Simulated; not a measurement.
Clean, relaxed (111) surface of Mg$_{2}$Si, space group Fm-3m (No. 225) (top face towards +c; held atoms: 1, 2, 3, 4, 5, 6, 7, 8, 9, 10, 11, 12):

```yaml
crystal:
  lattice:
    - [8.87230, 0.00000, 0.00000]
    - [-4.43615, 7.68364, 0.00000]
    - [0.00000, 0.00000, 21.43315]
  atoms:
    - { symbol: Mg, position: [0.50000, 0.50000, 0.37325] }
    - { symbol: Mg, position: [0.50000, 0.00000, 0.37325] }
    - { symbol: Mg, position: [0.00000, 0.50000, 0.37325] }
    - { symbol: Mg, position: [0.00000, 0.00000, 0.37325] }
    - { symbol: Si, position: [0.33333, 0.16667, 0.41550] }
    - { symbol: Si, position: [0.33333, 0.66667, 0.41550] }
    - { symbol: Si, position: [0.83333, 0.16667, 0.41550] }
    - { symbol: Si, position: [0.83333, 0.66667, 0.41550] }
    - { symbol: Mg, position: [0.66667, 0.33333, 0.45775] }
    - { symbol: Mg, position: [0.66667, 0.83333, 0.45775] }
    - { symbol: Mg, position: [0.16667, 0.33333, 0.45775] }
    - { symbol: Mg, position: [0.16667, 0.83333, 0.45775] }
    - { symbol: Mg, position: [0.83333, 0.66667, 0.54152] }
    - { symbol: Mg, position: [0.83333, 0.16667, 0.54152] }
    - { symbol: Mg, position: [0.33333, 0.66667, 0.54152] }
    - { symbol: Mg, position: [0.33333, 0.16667, 0.54152] }
    - { symbol: Si, position: [0.66667, 0.33333, 0.58762] }
    - { symbol: Si, position: [0.66667, 0.83333, 0.58762] }
    - { symbol: Si, position: [0.16667, 0.33333, 0.58762] }
    - { symbol: Si, position: [0.16667, 0.83333, 0.58762] }
    - { symbol: Mg, position: [0.00000, 0.50000, 0.61901] }
    - { symbol: Mg, position: [0.00000, 0.00000, 0.61901] }
    - { symbol: Mg, position: [0.50000, 0.50000, 0.61901] }
    - { symbol: Mg, position: [0.50000, 0.00000, 0.61901] }
```

Computed with an electronic-structure code, DFT PBE+D3(BJ), scalar-relativistic, plane waves, PAW. Cutoff 420 eV; k points 2×2×1 on the computed 31-atom cell (Γ-centred); Gaussian smearing, width 0.05 eV; no spin polarisation. A dipole correction removes the field between periodic images along c.

WF6 is put on the top face, one molecule per 68.2 Å², and relaxed from 2 starts; the cell is lengthened along c to keep the vacuum. E_ads is per molecule, from the clean relaxed slab and the free relaxed molecule; negative means bound; no zero-point or thermal terms, forces under 0.04 eV/Å, and the free molecule is spin-polarised where open-shell. Heights count from the highest slab atom. Δp counts per cell along +c.

```tsv
start	E_ads (eV)	molecule	lowest atom's height (Å)	shortest contact	Δp (e·Å)
upright, lowest atom F over a top Mg site	-1.18	whole	1.94	F–Mg 1.94 Å	-0.648
flat, lowest atom F over a top Si site	-2.05	whole	1.84	F–Mg 2.02 Å	-0.518
```

Each end is the local minimum that its start leads to.

Spin polarisation was left out, and a magnetic state may lie lower.

Wall-clock times, where recorded: PBE+D3(BJ) cell relaxation (3 atoms), 4.3 s; PBE+D3(BJ) single point (3 runs, 7 to 31 atoms), 1.9 to 14 s each; PBE+D3(BJ) relaxation (3 runs, 24 to 31 atoms), 35 s to 4.4 min each. They ran on 4 threads of AMD EPYC 9R45 (Zen 5) or Arm Neoverse V1. Launch command: `dft run input.yaml --threads 4 --pin off --max-ram 12288MiB --backend cpu --events-out ev --progress --plain --runs-dir out`. Each time covers all that its run computed. The hosts were shared with other jobs. The program was a development build.
